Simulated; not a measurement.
**SrAlGe: what symmetry allows forces and stress to be**

```yaml
crystal:
  lattice:
    - [4.40823, 0.00000, 0.00000]
    - [-2.20411, 3.77273, -0.00982]
    - [0.00000, -0.01262, 4.93128]
  atoms:
    - { symbol: Sr, position: [0.99456, 0.98912, 0.01930] }
    - { symbol: Al, position: [0.65886, 0.31771, 0.49774] }
    - { symbol: Ge, position: [0.34658, 0.69316, 0.48295] }
```

Theory: DFT PBE, scalar-relativistic, plane waves, PAW.

Settings: cutoff 420 eV, Γ-centred mesh 10×10×8 on the computed 3-atom cell, Gaussian smearing of 0.10 eV; no spin polarisation.

This distorted cell has space group Cm, with 2 operations.

Problem. Without a calculation: in which directions can each atom feel a force?

Solution. A force must be left unchanged by every operation that keeps its atom in place, so it lies in the space that those operations leave fixed. Atoms that the group maps onto each other feel forces of one size.
```tsv
atom	site symmetry	operations at the site	equivalent to atom	allowed force (Cartesian)
Sr1	m	2	1	in the plane normal to (1.00, 0.00, 0.00)
Al2	m	2	2	in the plane normal to (1.00, 0.00, 0.00)
Ge3	m	2	3	in the plane normal to (1.00, 0.00, 0.00)
```

That leaves 6 independent force components of 9, tied by 2 conditions that the forces sum to zero, so 4 remain. A relaxation in this cell that keeps the symmetry moves the atoms in these directions alone.

Problem. And the stress tensor?

Solution. It must be invariant under the point group, which leaves 4 independent components: xz, xy vanish.

Problem. Do the computed values obey this?

Solution. Yes. Forces (eV/Å):
```
Sr1  0.000  0.111 -0.395
Al2  0.000  1.485  0.234
Ge3  0.000 -1.596  0.161
```

Stress (GPa, compression positive, xx yy zz yz xz xy): -3.90 1.84 -2.17 0.13 0.00 0.00. The program imposes the same operations on density, forces and stress, so this confirms the analysis and is no independent test of the calculation.

Time and hardware: the PBE single point behind this (3 atoms in its input) took 40 s on one thread (processor not recorded). The command was `dft run input.yaml --threads 1 --pin off --max-ram 1331MiB --backend cpu --events-out ev --progress --plain --runs-dir out`. The program was a development build.
